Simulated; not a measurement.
# NiO2 (R-3m): single point with PBE

Aim: the single point of NiO2 with PBE.

All numbers are computed with an electronic-structure code; they aren't measurements. Logs are shortened: lines on timing, memory, paths and dates and some standing lists are left out, and cuts for length are marked.

### Step 1. The structure

Symmetry: R-3m, No. 166, trigonal system. The conventional cell has a = 2.804 Å, b = 2.804 Å, c = 20.923 Å, α = 90.00°, β = 90.00°, γ = 120.00°. Ni (site symmetry -3m) is surrounded by 6 O at 1.88 Å. O (site symmetry 3m) is surrounded by 3 Ni at 1.88 Å.

The cell comes from a database or a generator and needn't be the stable form of this composition.

### Step 2. Single point, PBE, collinear spin, ferromagnetic start

File input.yaml:

```yaml
crystal:
  lattice:
    - [1.4021288975, 0.8095194964, 6.9742947559]
    - [-1.4021288975, 0.8095194964, 6.9742947559]
    - [0.0, -1.6190389928, 6.9742947559]
  atoms:
    - { symbol: Ni, position: [0.0, 0.0, 0.0], spin: 1.0 }
    - { symbol: O, position: [0.378789, 0.378789, 0.378789] }
    - { symbol: O, position: [0.621211, 0.621211, 0.621211] }
hamiltonian:
  xc: pbe
  pseudopotentials: { kind: paw }
magnetization:
  spin_polarized: true
kpoints:
  mp_grid: { grid: [11, 11, 11] }
scf:
  occupations: { method: gaussian, width: 0.03 }
output:
  forces: true
  stress: true
  eigenvalues: true
  write_density: true
  write_potential: true
  elf: true
  volumetric_format: npy
```

Potentials or basis: built-in PAW.

Run with:

```console
$ dft run input.yaml --threads 2 --pin off --max-ram 5632MiB --backend cpu --events-out ev --progress --plain --runs-dir out
```

Standard output:

```text
Warning: RAYON_NUM_THREADS=2 ignored (pool sized by the plan → 2); use --threads N
basis.fft_grid_basis auto: the FFT boxes are laid along the combinations [[1, -1, 0], [0, 1, 0], [0, -1, 1]] of the cell's own vectors, 2.804, 7.160 and 2.804 Å long. The dense box has 20×48×20 points. Along the cell's own vectors, as sized, it would have 48×48×48, 5.76 times as many. Of the 12 symmetry operations that the crystal satisfies within crystal.symmetry.tolerance (time reversal apart; of a slab, those that keep its plane) the dense box along the cell's own vectors carries 12, and the one as laid loses 8 of those. basis.fft_grid_basis: typed keeps the cell's own vectors: state it where this run's energies or levels are differenced outside the engine with another run's, or held beside a run that keeps those vectors. Those combinations have planes normal to reciprocal vector 3, as the cell's own vectors have. Each planar average written beside output.write_density, output.write_potential has a row for each plane of the box: 20. The volumetric files lie along those combinations, not along the cell's own vectors: a cube or XSF file states them, and fields.json those of NumPy files.
Engine: dft, aarch64-unknown-linux-gnu
Pseudopotentials: kind: paw
Pseudopotential: Ni, paw, valence charge 18, recommended cutoff 420 eV (normal), Ni.paw
Pseudopotential: O, paw, valence charge 6, recommended cutoff 420 eV (normal), O.paw
Functional definition: PBE
  parameter kappa = 0.804
  parameter beta = 0.06672455060314922
  exchange = pbe_x(kappa = kappa, mu = beta*pi^2/3)
  correlation = pbe_c(beta = beta)
Crystal: 3 atoms, lattice volume = 47.497 Å³
Basis set: ecut = 420 eV, 941 PW (Γ), FFT grids on a1−a2, a2, −a2+a3, exchange–correlation on 40×96×40 points (8 copies of the dense FFT grid, shifted against one another)
Bands: 20, of which v1, the nominal top of the filled ones, is band 15 counted from 1 (14 counted from 0)
Symmetry: 12 space group operations
Space group: R-3m (ITA 166), of the structure as read, at distance tolerance 3.6e-5 Å
Magnetic group: BNS 166.97 (UNI 1327), of the structure as read, at distance tolerance 3.6e-5 Å
k-points: 146 of 1331
Non-local potential: Ni, projectors of the file, l = 0: 3, l = 1: 2, l = 2: 3, l = 3: 1
Non-local potential: O, projectors of the file, l = 0: 2, l = 1: 2, l = 2: 1
PAW form: soft (Blöchl's): semilocal exchange-correlation on the pseudo side does not see the compensation charge
PAW one-centre angular grid: Ni, 590 points (default); XC on 64 Gauss nodes
PAW one-centre angular grid: O, 110 points (default); XC on 64 Gauss nodes
Initial density: superposition of atomic densities (chi_scale 0.1, normalization cell, long waves kept (reshape's long-wave potential 0.55 eV rms))
Starting moments: Σ|m| = 1 μB on 1 of 3 sites
Initial wavefunctions: pseudopotential atomic-orbital guess
Functional: x = pbe(κ = 0.804, μ = 0.2195149727645171), c = pbe(β = 0.06672455060314922)
SCF iter   1: F=—  HF=-6971.003980 eV  |F-HF|=—  |Δ(HF+E_count)|=         —  Δρ=1.34e-1 (↑4.10e-2 ↓1.34e-1)  dr2=8.78e0  dr2_m=1.80e0  M=0.000 μB ∫|m|=0.115 μB  β_m=0.30  ethr=3.10e-3  ⟨swp⟩=6.5  Hψ=29360  notcnv=0
Mixer restart at iter 1: flushing history
preconditioner: auto → none  [insulator: Δε(μ)=1.254 eV  Ē_g=13.728 eV  σ=0.030 eV  W_gap=1.00  n_scr=4 (ndim 8)  ℏωp=25.3 eV  f_vac=0.405  D(μ)=0.00/eV (n_scr^D=0)  ε∞_Penn≈4.4]
SCF iter   2: F=—  HF=-6972.834303 eV  |F-HF|=—  |Δ(HF+E_count)|=    1.83e0  Δρ=1.04e-1 (↑1.04e-1 ↓4.27e-2)  dr2=3.99e0  dr2_m=9.41e-1  M=0.000 μB ∫|m|=0.082 μB  β_m=0.27  ethr=3.10e-3  ⟨swp⟩=3.7  Hψ=15902  notcnv=0  defer=292
SCF iter   3: F=—  HF=-6971.453396 eV  |F-HF|=—  |Δ(HF+E_count)|=    1.38e0  Δρ=5.19e-2 (↑3.70e-2 ↓5.19e-2)  dr2=3.98e-1  dr2_m=6.44e-1  M=0.000 μB ∫|m|=0.082 μB  β_m=0.36  ethr=3.10e-3  ⟨swp⟩=3.5  Hψ=13549  notcnv=0  defer=292
SCF iter   4: F=—  HF=-6971.696624 eV  |F-HF|=—  |Δ(HF+E_count)|=   2.43e-1  Δρ=1.80e-2 (↑1.18e-2 ↓1.80e-2)  dr2=4.53e-2  dr2_m=8.04e-2  M=0.000 μB ∫|m|=0.041 μB  β_m=0.44  ethr=1.33e-3  ⟨swp⟩=2.3  Hψ=9596  notcnv=0  defer=292
SCF iter   5: F=—  HF=-6971.756211 eV  |F-HF|=—  |Δ(HF+E_count)|=   5.96e-2  Δρ=2.40e-3 (↑2.07e-3 ↓2.40e-3)  dr2=4.38e-4  dr2_m=1.96e-3  M=0.000 μB ∫|m|=0.017 μB  β_m=0.72  ethr=1.51e-4  ⟨swp⟩=2.8  Hψ=10510  notcnv=0  defer=292
SCF iter   6: F=—  HF=-6971.759742 eV  |F-HF|=—  |Δ(HF+E_count)|=   3.53e-3  Δρ=1.24e-3 (↑7.48e-4 ↓1.24e-3)  dr2=1.22e-3  dr2_m=3.40e-5  M=0.000 μB ∫|m|=0.004 μB  β_m=0.70  ethr=1.46e-6  ⟨swp⟩=2.4  Hψ=12069  notcnv=0  defer=292
SCF iter   7: F=—  HF=-6971.759611 eV  |F-HF|=—  |Δ(HF+E_count)|=   1.31e-4  Δρ=3.43e-4 (↑1.20e-4 ↓3.43e-4)  dr2=7.49e-5  dr2_m=6.45e-6  M=0.000 μB ∫|m|=0.002 μB  β_m=0.79  ethr=1.46e-6  ⟨swp⟩=2.0  Hψ=9046  notcnv=0  defer=292
SCF iter   8: F=—  HF=-6971.759562 eV  |F-HF|=—  |Δ(HF+E_count)|=   4.86e-5  Δρ=1.19e-4 (↑9.84e-5 ↓1.19e-4)  dr2=9.03e-6  dr2_m=6.96e-7  M=0.000 μB ∫|m|=0.001 μB  β_m=0.69  ethr=2.50e-7  ⟨swp⟩=2.1  Hψ=9238  notcnv=0  defer=292
SCF iter   9: F=—  HF=-6971.759558 eV  |F-HF|=—  |Δ(HF+E_count)|=   3.53e-6  Δρ=5.01e-5 (↑5.01e-5 ↓2.72e-5)  dr2=2.06e-6  dr2_m=1.41e-7  M=0.000 μB ∫|m|=0.000 μB  β_m=0.85  ethr=3.01e-8  ⟨swp⟩=2.5  Hψ=10229  notcnv=0  defer=292
SCF iter  10: F=—  HF=-6971.759559 eV  |F-HF|=—  |Δ(HF+E_count)|=   8.12e-7  Δρ=2.49e-5 (↑2.49e-5 ↓1.26e-5)  dr2=4.90e-7  dr2_m=1.89e-8  M=0.000 μB ∫|m|=0.000 μB  β_m=0.75  ethr=6.87e-9  ⟨swp⟩=2.2  Hψ=7720  notcnv=0  defer=292
SCF iter  11: F=—  HF=-6971.759559 eV  |F-HF|=—  |Δ(HF+E_count)|=   5.79e-8  Δρ=1.71e-5 (↑1.41e-5 ↓1.71e-5)  dr2=3.33e-7  dr2_m=1.16e-9  M=0.000 μB ∫|m|=0.000 μB  β_m=0.56  ethr=1.63e-9  ⟨swp⟩=2.2  Hψ=9441  notcnv=0  defer=292
SCF iter  12: F=—  HF=-6971.759559 eV  |F-HF|=—  |Δ(HF+E_count)|=   3.84e-8  Δρ=7.82e-6 (↑6.16e-6 ↓7.82e-6)  dr2=6.47e-8  dr2_m=3.52e-10  M=0.000 μB ∫|m|=0.000 μB  β_m=0.78  ethr=1.11e-9  ⟨swp⟩=1.0  Hψ=5840  notcnv=0  defer=292
SCF iter  13: F=—  HF=-6971.759559 eV  |F-HF|=—  |Δ(HF+E_count)|=   8.52e-9  Δρ=1.57e-6 (↑1.22e-6 ↓1.57e-6)  dr2=2.62e-9  dr2_m=1.90e-11  M=0.000 μB ∫|m|=0.000 μB  β_m=0.72  ethr=2.16e-10  ⟨swp⟩=2.1  Hψ=6790  notcnv=0  defer=292
SCF iter  14: F=-6971.759559 eV  HF=-6971.759559 eV  |F-HF|=1.00e-10  |Δ(HF+E_count)|=  2.09e-10  Δρ=3.01e-7 (↑3.01e-7 ↓2.59e-7)  dr2=1.10e-10  dr2_m=1.03e-12  M=0.000 μB ∫|m|=0.000 μB  ethr=8.74e-12  ⟨swp⟩=12.7  Hψ=40591  notcnv=0
SCF 1 converged in 14 iterations: F = -6971.759559 eV  dr2 = 1.10e-10
WARN: the starting moments were not kept: the SCF closed with an absolute magnetisation of 6.9e-7 μB, where they sum to 1 μB in size (1 site). That is at most 0.1 of that sum. Measured as dr2_m measures the in/out step, that magnetisation stands 2.0e-13 eV from none, at or under the dr2_threshold of 1.0e-7 eV: it is no larger than a step whose dr2_m would equal this threshold. The system may hold no moment; this SCF shows only that its start led to no more than that. To try another start: raise the starting moments (crystal.atoms[].spin, magnetization.per_species, magnetization.initial_magnetization, or on a non-collinear deck that types none of these the spinor_matrix: blocks that start its atoms; where the total moment is fixed, keep their sum and leave initial_magnetization as it is; typed ones take the place of any that the run laid by itself, positive ones on a crystal's lanthanoids without a Hubbard term where scf.initial_density.shell_occupations: [] is typed) or, if the notice of its spin-set hold's release reads "site moments contracting" or "site moments show no strong build", lengthen the hold (scf.mixing.spin_hold: { on: { confirm: 4 } }). Each may lead to a state that holds a moment. A second SCF, from the converged charge density, with the starting moments and any scf.initial_density.shell_occupations laid on it anew, would have followed, and was not run: the deck does not ask for one (magnetization.retry_lost_moments is false, the default). To let it run, set magnetization.retry_lost_moments: true and run the deck again, where that key's refused combinations let it; where memory then withholds it, that run's warning says so.
WARN: The output density's exchange-correlation potential varies sharply where the density is thin. Do not read a vacuum level from v_tot or v_xc, or from such a field of the output density. On a cell that repeats whose density bears no net charge and no dipole along the vacuum's axis use v_es (v_loc + v_h of the components); under efield.dipole_correction with no amplitude use v_es + v_field, which holds any external_charges[].barrier, or the levels of the report's work_function block, which leave it out; under a non-zero efield.amplitude the vacuum is tilted and has no level; on a cell that repeats and bears such a dipole with no correction it is tilted too, and efield.dipole_correction with no amplitude gives each side of its ramp a level where efield: is served; in a cell that repeats whose density bears a net charge (total_charge, or a fill off its count) it is curved and has none; of a slab under crystal.periodic whose density bears no net charge use v_es, which has a level on each side, short of where the two are joined; of another it falls or rises all the way out and has none; of a slab beside external_charges read slab_vacuum_level instead, which it has where they leave it neutral. The grid or the basis barely resolves most such structure, and the values can differ between equally converged runs; as a rule a tighter scf.convergence.dr2_threshold does not remove it. Where the density itself ripples (under the LDA too) a higher basis.ecutwfc lessens it. The files hold the spikes' plane waves up to the density's cutoff. Files: v_tot_of_output_density and the like, and their columns of v_z.tsv (output.write_potential); v_xc_of_output_density and the like, and their columns of v_comp_z.tsv (output.write_potential_components). Measured: with its Gaussian average of σ = 0.25 Å subtracted twice, the exchange-correlation potential is over 0.1 eV at 1672 of the grid points where the equally averaged density (valence and model cores) is under 1e-3 e/Å³, and 1.77 eV at the most among them, at an averaged density of 9.4e-4 e/Å³. The input density's (outcome.potential() and, of a run that writes arrays, v_tot and v_xc) is over 0.1 eV, so measured, at 1672 points of its own thin density, 1.77 eV at the most. See output.write_potential in the manual, Limitations
SCF converged after 14 iterations
Magnetization: 0.0000 μB (15.0000 up, 15.0000 down)
Absolute magnetization: 0.0000 μB (∫|ρ↑−ρ↓|, with the PAW one-centre terms)
Spin contamination: 0.0000 ħ² per cell (⟨S²⟩ above its minimum at these occupations)
Per-site moments (μB) at R_I (Å): [(1.715418134733451e-7, 0.7745569663953489), (-1.5273524643866046e-7, 0.7745569663953489), (-1.5273524648657772e-7, 0.7745569663953493)]
Free energy (F): -6971.759559 eV
Harris-Foulkes:  -6971.759559 eV  (|F-HF|=1.00e-10)
Internal energy: -6971.759559 eV  (E = F + TS)
E sigma→0 (E₀):  -6971.759559 eV
Fermi energy:    2.565879 eV
--- Per-component energies (eV) ---
  E_band       = -658.410298
  E_kinetic    = 623.188604
  E_local      = -9968.123997  (includes V_loc(G=0)·N_el)
  E_nonlocal   = 722.025460
  E_hartree    = 4417.810430
  E_xc         = -230.894021
  E_vxc        = -295.697894  (∫ρ·V_xc dr)
  E_paw        = -1934.102688  (= ΣΔE_a)
  E_vpaw       = -575.427328  (= ΣTr[D̂ρ^β])
  E_aug_tail   = 0.004772  (compensation charges beyond the density's cutoff)
  E_ewald      = -601.668119
  E_smearing   = -0.000000  (= −TS)
  E_closure    = -0.000000  (closes the sum)
  Σ components = -6971.759559   (vs F -6971.759559, Δ=0.00e0)
--- Forces (eV/Å), atoms counted from 1 ---
  atom   1  Ni     0.00000000     0.00000000    -0.00000000
  atom   2  O      0.00000000    -0.00000000    -0.02888086
  atom   3  O      0.00000000     0.00000000     0.02888086
  max |Σ_I F_I| component: 2.63e-31 eV/Å
--- Stress (GPa, compression-positive) ---
        1.394452       0.000000       0.000000
        0.000000       1.394452      -0.000000
        0.000000      -0.000000      -0.212308
  P = ⅓ Tr σ = 0.8589 GPa (8.589 kbar)
--- Band table (eV; the first three rows and the last of 292) ---
  k-point 0 ↑: bands = ["-102.1021", "-62.5299", "-62.5299", "-62.2657", "-17.3960", "-15.1375", "-3.3094", "-3.3094", "-3.3053", "-0.0107", "-0.0107", "0.7371", "1.0367", "1.0367", "1.8065", "4.3334", "4.3334", "8.8218", "12.3302", "12.4484"]
  k-point 1 ↑: bands = ["-102.1018", "-62.5338", "-62.5309", "-62.2651", "-17.2896", "-15.1401", "-3.3778", "-3.2425", "-3.1932", "-0.3476", "-0.2292", "0.8389", "0.9441", "1.1871", "1.8846", "4.0636", "4.2727", "9.1072", "12.5343", "12.8062"]
  k-point 2 ↑: bands = ["-102.1008", "-62.5443", "-62.5334", "-62.2636", "-16.9898", "-15.1522", "-3.5053", "-3.0629", "-2.8909", "-1.2239", "-0.6041", "0.6890", "1.2656", "1.3371", "1.8618", "3.4927", "4.1585", "9.8526", "13.1252", "13.6281"]
  k-point 145 ↓: bands = ["-102.1018", "-62.5338", "-62.5309", "-62.2651", "-17.2893", "-15.1408", "-3.3789", "-3.2425", "-3.1804", "-0.3476", "-0.2292", "0.8236", "0.9101", "1.1870", "1.9032", "4.0610", "4.2727", "9.7610", "10.8110", "13.8205"]
```

It took 18 s on 2 threads of Arm Neoverse V1, shared host; peak memory 0.48 GiB.

Results:

* Free energy: -6971.7596 eV
* Pressure: 0.9 GPa
* Largest force: 0.029 eV/Å
* Band gap on the k mesh: 1.32 eV, indirect (least direct gap 1.58 eV)
* Net moment: 0.00 μB per cell
* Absolute moment: 0.00 μB per cell

Forces on the atoms (eV/Å):
```
Ni   0.000  0.000  0.000
O    0.000  0.000 -0.029
O    0.000  0.000  0.029
```

Caveat: odd divisions of the mesh miss points on the zone boundary, where band edges often lie, so the gap on the mesh can be too wide; the pressure holds a Pulay correction of +0.6 GPa for the finite cutoff; the starting moments weren't kept.
